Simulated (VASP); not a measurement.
# Sr3SnO (Pm-3m) in VASP: further runs

One crystal, Sr3SnO, is run at these levels: PBE+D4, PBE; tasks: single point, relaxation of cell and atoms.

Program: VASP 6.6.1. These are calculated values, not measurements. Logs are shortened: lines on timing, memory, paths and dates and some standing lists are left out, and cuts for length are marked.

## Step 1: Starting point

Symmetry: Pm-3m, No. 221, cubic system. Conventional cell: a = 5.130 Å, b = 5.130 Å, c = 5.130 Å, α = 90.00°, β = 90.00°, γ = 90.00°. Around Sn (site symmetry m-3m) lie 12 Sr at 3.63 Å. Around Sr (site symmetry 4/mmm) lie 2 O at 2.56 Å. O (site symmetry m-3m) is surrounded by 6 Sr at 2.56 Å.

## Step 2: Single point, PBE+D4

Input file INCAR:

```
SYSTEM = Sr3SnO
PREC     = Accurate       ! precision mode
ENCUT    = 520            ! plane-wave cutoff, eV
EDIFF    = 1E-7           ! SCF threshold, eV
ISMEAR   = -1             ! smearing method
SIGMA    = 0.05           ! smearing width, eV
LREAL    = .FALSE.        ! projectors in reciprocal space
LASPH    = .TRUE.         ! aspherical terms in the spheres
NELM     = 60             ! most SCF steps
ALGO     = Normal         ! electronic algorithm
ISIF     = 2              ! what is computed and relaxed
LWAVE    = .FALSE.        ! write WAVECAR
LCHARG   = .TRUE.         ! write CHGCAR
GGA      = PE             ! functional
IVDW     = 13             ! dispersion correction
LELF     = .TRUE.         ! ELF
LVHAR    = .TRUE.       
NBANDS   = 33             ! bands
```

Input file KPOINTS:

```
Automatic mesh
0
G
  5 5 5
  0 0 0
```

Input file POSCAR:

```
Sr3SnO
1.0
    5.1295567244      0.0000000000      0.0000000000
    0.0000000000      5.1295567244      0.0000000000
    0.0000000000      0.0000000000      5.1295567244
Sn Sr O
1 3 1
Direct
    0.0000000000      0.0000000000      0.0000000000
    0.5000000000      0.5000000000      0.0000000000
    0.5000000000      0.0000000000      0.5000000000
    0.0000000000      0.5000000000      0.5000000000
    0.5000000000      0.5000000000      0.5000000000
```

Potentials or basis: VASP PAW PBE potentials, release 64 (Sn_d, Sr_sv, O).

The run is started by

```console
$ cat potpaw_PBE.64/Sn_d/POTCAR potpaw_PBE.64/Sr_sv/POTCAR potpaw_PBE.64/O/POTCAR > POTCAR
$ mpirun -np 1 vasp_std > vasp.out
```

OUTCAR:

```text
SYSTEM = Sr3SnO
   PREC = Accurate
   ENCUT = 520
   EDIFF = 1E-7
   ISMEAR = -1
   LREAL = .FALSE.
   LASPH = .TRUE.
   NELM = 60
   ISIF = 2
   GGA = PE
   IVDW = 13

 ion  position               nearest neighbor table
   1  0.000  0.000  0.000-   2 3.63   3 3.63   4 3.63   3 3.63   4 3.63   2 3.63   4 3.63   4 3.63
                             2 3.63   3 3.63   3 3.63   2 3.63
   2  0.500  0.500  0.000-   5 2.56   5 2.56   4 3.63   1 3.63   3 3.63   4 3.63   3 3.63   1 3.63
                             3 3.63   3 3.63   1 3.63   4 3.63   4 3.63   1 3.63
   3  0.500  0.000  0.500-   5 2.56   5 2.56   4 3.63   1 3.63   1 3.63   2 3.63   2 3.63   4 3.63
                             2 3.63   2 3.63   1 3.63   4 3.63   1 3.63   4 3.63
   4  0.000  0.500  0.500-   5 2.56   5 2.56   3 3.63   1 3.63   1 3.63   2 3.63   1 3.63   3 3.63
                             1 3.63   2 3.63   3 3.63   2 3.63   2 3.63   3 3.63
   5  0.500  0.500  0.500-   2 2.56   3 2.56   4 2.56   2 2.56   3 2.56   4 2.56

  LATTYP: Found a simple cubic cell.
 ALAT       =     5.1295567244

  Lattice vectors:

 A1 = (   5.1295567244,   0.0000000000,   0.0000000000)
 A2 = (   0.0000000000,   5.1295567244,   0.0000000000)
 A3 = (   0.0000000000,   0.0000000000,   5.1295567244)

Analysis of symmetry for initial positions (statically):
=====================================================================
 Subroutine PRICEL returns:
 Original cell was already a primitive cell.

 Routine SETGRP: Setting up the symmetry group for a
 simple cubic supercell.

 Subroutine GETGRP returns: Found 48 space group operations
 (whereof 48 operations were pure point group operations)
 out of a pool of 48 trial point group operations.

The static configuration has the point symmetry O_h .

Analysis of symmetry for dynamics (positions and initial velocities):
=====================================================================
 Subroutine PRICEL returns:
 Original cell was already a primitive cell.

 Routine SETGRP: Setting up the symmetry group for a
 simple cubic supercell.

 Subroutine GETGRP returns: Found 48 space group operations
 (whereof 48 operations were pure point group operations)
 out of a pool of 48 trial point group operations.

The dynamic configuration has the point symmetry O_h .

 Subroutine INISYM returns: Found 48 space group operations
 (whereof 48 operations are pure point group operations),
 and found     1 'primitive' translations

----------------------------------------------------------------------------------------

                                     Primitive cell
[... 86 lines left out ...]
   IBRION =     -1    ionic relax: 0-MD 1-quasi-New 2-CG
   NFREE  =      0    steps in history (QN), initial steepest desc. (CG)
   ISIF   =      2    stress and relaxation
   ISYM   =      2    0-nonsym 1-usesym 2-fastsym
   POTIM  = 0.5000    time-step for ionic-motion
   TEBEG  =    0.0;   TEEND  =   0.0 temperature during run
   PSTRESS=    0.0 pullay stress
   NELECT =      50.0000    total number of electrons
   NUPDOWN=      -1.0000    fix difference up-down
   EMIN   =  10.00;   EMAX   =-10.00  energy-range for DOS
   EFERMI =   0.00;   METHOD = LEGACY
   ISMEAR =    -1;   SIGMA  =   0.05  broadening in eV -4-tet -1-fermi 0-gaus
   EFERMI_NEDOS =   21; number of points for ismear=-14 and -15
   IALGO  =     38    algorithm
   IMIX   =      4    mixing-type and parameters
     AMIX     =   0.40;   BMIX     =  1.00
     AMIX_MAG =   1.60;   BMIX_MAG =  1.00
  volume/ion in A,a.u.               =      26.99       182.17
  Fermi-wavevector in a.u.,A,eV,Ry     =   1.175759  2.221862 18.808821  1.382409
  Thomas-Fermi vector in A             =   2.312134
   LORBIT       =      0    0 simple, 1 ext, 2 COOP (PROOUT), +10 PAW based schemes
   GGA     = PE    functional components
   LHFCALC =     F    Hartree Fock is set to
   AEXX    =    0.0000 exact exchange contribution
   IVDW    =    13    specifies the selected vdW correction
   LEPSILON=     F    determine dielectric tensor
   LRPA    =     F    only Hartree local field effects (RPA)
 non-spin polarized calculation
  energy-cutoff  :      520.00
  volume of cell :      134.97
 maximum number of plane-waves:      3695
 NGX is ok and might be reduce to    40
   NGX = 19   NGY = 19   NGZ = 19

 number of electron      50.0000007 magnetization

 Free energy of the ion-electron system (eV)
  ---------------------------------------------------
  ext. energy  EPLUGINS =         0.00000000
  ---------------------------------------------------
  free energy    TOTEN  =       -21.23316383 eV

  energy without entropy =      -21.23057753  energy(sigma->0) =      -21.23187068

 E-fermi :   4.4379     XC(G=0):  -9.3237

 val. band max:        4.2446262448   @ k =   0.0000   0.0000   0.0000
 cond. band min:       4.5015700392   @ k =   0.0000   0.0000   0.0000
 fundamental gap:      0.2569437945
 Fermi energy:         4.4379065170

 k-point     1 :       0.0000    0.0000    0.0000
  band No.  band energies     occupation
      1     -31.5386      2.00000
      2     -31.4146      2.00000
      3     -31.4146      2.00000
      4     -16.0588      2.00000
      5     -16.0588      2.00000
      6     -16.0588      2.00000
[... 349 lines left out ...]
     32       8.0103      0.00000
     33       8.9332      0.00000

------------------------ aborting loop because EDIFF is reached ----------------------------------------

  DFT-D4 for vdW energy calculation

  Edisp (eV):   -0.93339

  FORCE on cell =-STRESS in cart. coord.  units (eV):
  Direction    XX          YY          ZZ          XY          YZ          ZX
  --------------------------------------------------------------------------------------
  -------------------------------------------------------------------------------------
  Total       0.16569     0.16569     0.16569    -0.00000     0.00000     0.00000
  in kB       1.96681     1.96681     1.96681    -0.00000     0.00000     0.00000
  external pressure =        1.97 kB  Pullay stress =        0.00 kB

 VOLUME and BASIS-vectors are now :
 -----------------------------------------------------------------------------
  energy-cutoff  :      520.00
  volume of cell :      134.97
      direct lattice vectors                 reciprocal lattice vectors
     5.129556724  0.000000000  0.000000000     0.194948619  0.000000000  0.000000000
     0.000000000  5.129556724  0.000000000     0.000000000  0.194948619  0.000000000
     0.000000000  0.000000000  5.129556724     0.000000000  0.000000000  0.194948619

 POSITION                                       TOTAL-FORCE (eV/Angst)
 -----------------------------------------------------------------------------------
      0.00000      0.00000      0.00000         0.000000      0.000000      0.000000
      2.56478      2.56478      0.00000         0.000000      0.000000      0.000000
      2.56478      0.00000      2.56478         0.000000      0.000000      0.000000
      0.00000      2.56478      2.56478         0.000000      0.000000      0.000000
      2.56478      2.56478      2.56478         0.000000      0.000000      0.000000
 -----------------------------------------------------------------------------------
    total drift:                                0.000000      0.000000     -0.000000

  FREE ENERGIE OF THE ION-ELECTRON SYSTEM (eV)
  ---------------------------------------------------
  free  energy   TOTEN  =       -22.1665560151 eV

  energy  without entropy=      -22.1639697219  energy(sigma->0) =      -22.16526287
```

OSZICAR:

```text
N       E                     dE             d eps       ncg     rms          rms(c)
DAV:   1     0.482881167480E+03    0.48288E+03   -0.23716E+04   660   0.163E+03
DAV:   2     0.380540486518E+02   -0.44483E+03   -0.42326E+03   700   0.435E+02
DAV:   3    -0.193456958980E+02   -0.57400E+02   -0.56357E+02   880   0.144E+02
DAV:   4    -0.237755373202E+02   -0.44298E+01   -0.43986E+01  1024   0.333E+01
DAV:   5    -0.240635199806E+02   -0.28798E+00   -0.28780E+00  1048   0.753E+00    0.276E+01
DAV:   6    -0.213245115344E+02    0.27390E+01   -0.15839E+01   835   0.132E+01    0.241E+01
DAV:   7    -0.212587514180E+02    0.65760E-01   -0.14851E+00   913   0.518E+00    0.127E+01
DAV:   8    -0.212319000548E+02    0.26851E-01   -0.23920E-01   856   0.290E+00    0.105E+00
DAV:   9    -0.212318718374E+02    0.28217E-04   -0.42637E-02  1040   0.794E-01    0.355E-01
DAV:  10    -0.212330802903E+02   -0.12085E-02   -0.53875E-03   822   0.341E-01    0.176E-01
DAV:  11    -0.212331372336E+02   -0.56943E-04   -0.62704E-04   976   0.106E-01    0.409E-02
DAV:  12    -0.212331634627E+02   -0.26229E-04   -0.89531E-05   964   0.462E-02    0.144E-02
DAV:  13    -0.212331643740E+02   -0.91134E-06   -0.74266E-06   904   0.141E-02    0.943E-03
DAV:  14    -0.212331641144E+02    0.25962E-06   -0.79370E-07   752   0.399E-03    0.465E-03
DAV:  15    -0.212331639202E+02    0.19424E-06   -0.26326E-07   664   0.271E-03    0.146E-03
DAV:  16    -0.212331638258E+02    0.94370E-07   -0.81384E-08   560   0.144E-03
   1 F= -.22166556E+02 E0= -.22165263E+02  d E =-.258629E-02
```

stdout:

```text
POSCAR found type information on POSCAR SnSrO
 POSCAR found :  3 types and       5 ions
 scaLAPACK will be used
 LDA part: xc-table for (Slater+PW92), standard interpolation
 POSCAR, INCAR and KPOINTS ok, starting setup
 FFT: planning ... GRIDC
 FFT: planning ... GRID_SOFT
 FFT: planning ... GRID
 WAVECAR not read
 entering main loop
```

It took 46 s on 1 thread of Intel Xeon Platinum 8488C (Sapphire Rapids), shared host; peak memory 0.25 GiB.

What came out:

- Free energy: -22.1666 eV
- Pressure: 0.2 GPa
- Band gap on the k mesh: none (metal or under the smearing width)
- Dispersion energy per atom: -0.187 eV

Caveat: pairwise dispersion overbinds metals, which lowers pressure and volume.

## Step 3: Relaxation of cell and atoms, PBE+D4

This run uses another cell than the first one, of 26.84 Å³/atom, 0.994 times its volume.

Input file INCAR:

```
PREC     = Accurate       # precision mode
ENCUT    = 600            # plane-wave cutoff, eV
EDIFF    = 1E-6           # SCF threshold, eV
ISMEAR   = -1             # smearing method
SIGMA    = 0.05           # smearing width, eV
LREAL    = F              # projectors in reciprocal space
LASPH    = T              # aspherical terms in the spheres
NELM     = 80             # most SCF steps
ALGO     = Normal         # electronic algorithm
ISIF     = 3              # what is computed and relaxed
LWAVE    = F              # write WAVECAR
LCHARG   = F              # write CHGCAR
GGA      = PE             # functional
IVDW     = 13             # dispersion correction
IBRION   = 2              # ionic algorithm
NSW      = 60             # ionic steps
EDIFFG   = -0.01          # ionic threshold
```

Input file KPOINTS:

```
Automatic mesh
0
Gamma
  5 5 5
```

POSCAR, as its differences from that of step 2:

```diff
@@ -2,5 +2,5 @@
 1.0
-    5.1295567244      0.0000000000      0.0000000000
-    0.0000000000      5.1295567244      0.0000000000
-    0.0000000000      0.0000000000      5.1295567244
+    5.1200000000      0.0000000000      0.0000000000
+    0.0000000000      5.1200000000      0.0000000000
+    0.0000000000      0.0000000000      5.1200000000
 Sn Sr O
```

Potentials or basis: VASP PAW PBE potentials, release 64 (Sn_d, Sr_sv, O).

The run is started by

```console
$ cat potpaw_PBE.64/Sn_d/POTCAR potpaw_PBE.64/Sr_sv/POTCAR potpaw_PBE.64/O/POTCAR > POTCAR
$ mpirun -np 1 vasp_std > vasp.out
```

It took 97 s on 1 thread of Intel Xeon Platinum 8488C (Sapphire Rapids), shared host; peak memory 0.29 GiB.

Results (log left out):

* Free energy: -22.1681 eV
* Relaxed volume: 27.10 Å³/atom
* Relaxed cell: a = 5.137 Å, b = 5.137 Å, c = 5.137 Å, α = 90.00°, β = 90.00°, γ = 90.00°
* Space group after relaxing (to 0.05 Å): Pm-3m (No. 221)
* Energy gained by relaxing: 0.4 meV/atom
* Ionic steps: 3
* Pressure after relaxing: 0.0 GPa
* Band gap on the k mesh: none (metal or under the smearing width)
* Dispersion energy per atom: -0.186 eV

Step by step:
| step | energy change (eV) | largest force (eV/Å) | pressure (GPa) | volume (Å³) |
| --- | --- | --- | --- | --- |
| 1 | 0.0000 | 0.0000 | 0.46 | 134.22 |
| 2 | -0.0018 | 0.0000 | -0.07 | 135.72 |
| 3 | -0.0018 | 0.0000 | 0.00 | 135.52 |

Final structure:
```
Sn Sr O
1.0
     5.13652    0.00000    0.00000
     0.00000    5.13652    0.00000
     0.00000    0.00000    5.13652
Sn Sr O
1 3 1
Direct
  0.00000 0.00000 0.00000
  0.50000 0.50000 0.00000
  0.50000 0.00000 0.50000
  0.00000 0.50000 0.50000
  0.50000 0.50000 0.50000
```

Levels at points of the mesh, in eV from the Fermi level:
```csv
k point,band 23,band 24,band 25,band 26,band 27,band 28
"(0.00, 0.00, 0.00)",-0.19,-0.19,0.06,0.06,0.06,0.58
```

Caveat: pairwise dispersion overbinds metals, which lowers pressure and volume. Zero-point motion and thermal expansion aren't in these numbers.

(Part 1 of 2 ends here.)
